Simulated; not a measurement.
Density of states of SrCd (Pm-3m, a = 4.044 Å, b = 4.044 Å, c = 4.044 Å, α = 90.00°, β = 90.00°, γ = 90.00°), in states per eV and primitive cell, averaged over bins of 0.5 eV. Theory: DFT r2SCAN, scalar-relativistic, plane waves, PAW.

Settings: cutoff 500 eV, Γ-centred mesh 10×10×10 on the computed 2-atom cell, Gaussian smearing of 0.10 eV; no spin polarisation.

The cell is relaxed at this level. The states (both spins) are summed by tetrahedra on a 15×15×15 mesh at the self-consistent density. Energies are bin centres; the table starts no lower than −8 eV and ends at 6 eV, or lower where the solved bands end.

It is a metal at this level.

```tsv
E − E_F (eV)	total	Sr 5s	Cd 5s	Cd 4d	Sr 4p
-5.80	0.12	0.06	0.06	0.00	0.00
-5.30	0.29	0.14	0.14	0.00	0.00
-4.80	0.43	0.17	0.24	0.00	0.01
-4.30	0.63	0.19	0.42	0.00	0.01
-3.80	1.09	0.15	0.89	0.01	0.02
-3.30	0.95	0.05	0.83	0.00	0.01
-2.80	0.32	0.01	0.27	0.00	0.00
-2.30	0.19	0.06	0.09	0.00	0.00
-1.80	0.34	0.23	0.05	0.00	0.00
-1.30	0.55	0.37	0.06	0.00	0.00
-0.80	1.29	0.56	0.10	0.00	0.00
-0.30	1.67	0.39	0.11	0.00	0.00
0.20	1.28	0.10	0.07	0.00	0.00
0.70	1.13	0.05	0.05	0.00	0.00
1.20	1.00	0.02	0.03	0.00	0.00
1.70	1.14	0.13	0.05	0.00	0.00
2.20	1.89	0.22	0.07	0.00	0.00
2.70	2.88	0.09	0.04	0.00	0.00
3.20	2.13	0.08	0.02	0.00	0.00
3.70	1.20	0.06	0.00	0.00	0.00
4.20	2.23	0.05	0.01	0.00	0.00
4.70	1.62	0.02	0.02	0.00	0.00
```

The columns after the total are the Löwdin projections on the occupied valence shells of the potentials. The rest of the total lies in shells that are empty in the free atom, which aren't projected, and between the atoms.

Cost: 1 run of about 0.46 core-minutes, on Arm Neoverse V2 (shared hosts).